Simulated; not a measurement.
Input and command of a calculation (plane waves; scalar-relativistic PAW potentials unless the input names others):

```yaml
crystal:
  lattice:
    - [0.0, 3.357800392, 3.357800392]
    - [3.357800392, 0.0, 3.357800392]
    - [3.357800392, 3.357800392, 0.0]
  atoms:
    - { symbol: Sn, position: [0.5, 0.5, 0.5] }
    - { symbol: Sn, position: [0.75, 0.75, 0.75] }
basis:
  ecutwfc: 420
kpoints:
  mp_grid: { grid: [12, 12, 12] }
hamiltonian:
  xc: lda
scf:
  occupations: { method: gaussian, width: 0.1 }
  mixing: { algorithm: anderson, beta: 0.001, ndim: 1 }
  max_iter: 80
output:
  forces: true
  eigenvalues: true
  stress: true
```

```bash
dft run input.yaml --threads 1 --pin off --max-ram 1331MiB --backend cpu --events-out ev --progress --plain --runs-dir out
```

Abridged log:
```
Basis set: ecut = 420 eV, 1459 PW (Γ)
Bands: 18, of which v1, the nominal top of the filled ones, is band 14 counted from 1 (13 counted from 0)
Symmetry: 48 space group operations
k-points: 72 of 1728
SCF iter   1: F=—  HF=-11758.932118 eV  |F-HF|=—  |Δ(HF+E_count)|=         —  Δρ=5.64e-3  dr2=1.20e-2  ethr=1.77e-3  ⟨swp⟩=5.9  Hψ=6829  notcnv=0
SCF iter   2: F=—  HF=-11758.931401 eV  |F-HF|=—  |Δ(HF+E_count)|=   7.17e-4  Δρ=5.84e-3  dr2=1.30e-2  ethr=4.28e-5  ⟨swp⟩=1.5  Hψ=1945  notcnv=0
SCF iter   3: F=—  HF=-11758.931391 eV  |F-HF|=—  |Δ(HF+E_count)|=   1.00e-5  Δρ=5.84e-3  dr2=1.30e-2  ethr=4.28e-5  ⟨swp⟩=1.0  Hψ=1296  notcnv=0
SCF iter   4: F=—  HF=-11758.931378 eV  |F-HF|=—  |Δ(HF+E_count)|=   1.37e-5  Δρ=5.83e-3  dr2=1.30e-2  ethr=4.28e-5  ⟨swp⟩=1.0  Hψ=1296  notcnv=0
SCF iter   5: F=—  HF=-11758.931364 eV  |F-HF|=—  |Δ(HF+E_count)|=   1.41e-5  Δρ=5.83e-3  dr2=1.30e-2  ethr=4.28e-5  ⟨swp⟩=1.0  Hψ=1296  notcnv=0
SCF iter   6: F=—  HF=-11758.931350 eV  |F-HF|=—  |Δ(HF+E_count)|=   1.38e-5  Δρ=5.82e-3  dr2=1.29e-2  ethr=4.28e-5  ⟨swp⟩=1.0  Hψ=1296  notcnv=0
SCF iter   7: F=—  HF=-11758.931336 eV  |F-HF|=—  |Δ(HF+E_count)|=   1.40e-5  Δρ=5.81e-3  dr2=1.29e-2  ethr=4.28e-5  ⟨swp⟩=1.0  Hψ=1296  notcnv=0
SCF iter   8: F=—  HF=-11758.931322 eV  |F-HF|=—  |Δ(HF+E_count)|=   1.37e-5  Δρ=5.81e-3  dr2=1.29e-2  ethr=4.28e-5  ⟨swp⟩=1.0  Hψ=1296  notcnv=0
   ...
SCF iter  31: F=—  HF=-11758.931014 eV  |F-HF|=—  |Δ(HF+E_count)|=   1.33e-5  Δρ=5.65e-3  dr2=1.22e-2  ethr=4.28e-5  ⟨swp⟩=1.0  Hψ=1296  notcnv=0
SCF iter  32: F=—  HF=-11758.931001 eV  |F-HF|=—  |Δ(HF+E_count)|=   1.28e-5  Δρ=5.65e-3  dr2=1.22e-2  ethr=4.28e-5  ⟨swp⟩=1.0  Hψ=1296  notcnv=0
SCF iter  33: F=—  HF=-11758.930983 eV  |F-HF|=—  |Δ(HF+E_count)|=   1.82e-5  Δρ=5.64e-3  dr2=1.22e-2  ethr=3.57e-6  ⟨swp⟩=1.0  Hψ=2880  notcnv=0
Mixer restart at iter 33: flushing history
iteration 33: the SCF's residuals had fallen too slowly under its mixing. It goes on by minimising its free energy, and can end on another state than longer mixing would; under `scf.algorithm: density_mixing` no SCF does so, but by `scf.convergence.dm_fallback`
SCF iter  34: F=—  HF=-11758.929531 eV  |F-HF|=—  |Δ(HF+E_count)|=   1.45e-3  Δρ=2.81e-3  dr2=4.51e-3  ethr=3.57e-6  ⟨swp⟩=3.8  Hψ=12415  notcnv=0
SCF iter  35: F=—  HF=-11758.926518 eV  |F-HF|=—  |Δ(HF+E_count)|=   3.01e-3  Δρ=1.35e-4  dr2=3.26e-5  ethr=3.57e-6  ⟨swp⟩=4.0  Hψ=6916  notcnv=0
SCF iter  36: F=—  HF=-11758.926503 eV  |F-HF|=—  |Δ(HF+E_count)|=   1.58e-5  Δρ=9.12e-6  dr2=8.05e-8  ethr=3.57e-10  ⟨swp⟩=6.8  Hψ=6540  notcnv=0
SCF iter  37: F=-11758.926503 eV  HF=-11758.926503 eV  |F-HF|=5.69e-10  |Δ(HF+E_count)|=   2.86e-8  Δρ=7.78e-7  dr2=7.94e-10  ethr=2.87e-10  ⟨swp⟩=2.9  Hψ=4287  notcnv=0
SCF iter  38: F=-11758.926503 eV  HF=-11758.926503 eV  |F-HF|=5.77e-10  |Δ(HF+E_count)|=  5.46e-12  Δρ=7.79e-7  dr2=7.96e-10  ethr=2.84e-12  ⟨swp⟩=2.1  Hψ=4431  notcnv=0
SCF 1 converged in 38 iterations: F = -11758.926503 eV  dr2 = 7.96e-10
SCF converged after 38 iterations
Free energy (F): -11758.926503 eV
Harris-Foulkes:  -11758.926503 eV  (|F-HF|=5.77e-10)
Internal energy: -11758.925360 eV  (E = F + TS)
E sigma→0 (E₀):  -11758.925931 eV
Entropy (-TS):   -0.001143 eV (-0.571 meV/atom)
Fermi energy:    6.208193 eV
--- Forces (eV/Å), atoms counted from 1 ---
  atom   1  Sn     0.00000000     0.00000000     0.00000000
  atom   2  Sn     0.00000000     0.00000000     0.00000000
--- Stress (GPa, compression-positive) ---
       -3.773550       0.000000       0.000000
        0.000000      -3.773550       0.000000
        0.000000       0.000000      -3.773550
  P = ⅓ Tr σ = -3.7735 GPa (-37.735 kbar)
```

One setting here is unusual or wrong in general: mixing far too weak (scf.mixing: not typed → {"algorithm": "anderson", "beta": 0.001, "ndim": 1}). For this cell it did little harm to the result: the run converged in 38 SCF iterations (reference: 7) with an energy at zero smearing within 0.01 meV/atom of the reference's, pressure -3.77 GPa, largest force 0.000 eV/Å, no gap on the mesh. A reference run from the same start on usual settings converged with pressure -3.77 GPa, largest force 0.000 eV/Å, no gap on the mesh.

Of two timed runs behind this (inputs of 2 atoms), the shorter took 15 s of wall time and the longer 62 s, on one thread (processor not recorded). Of these: LDA single point, 15 s. The program was a development build.
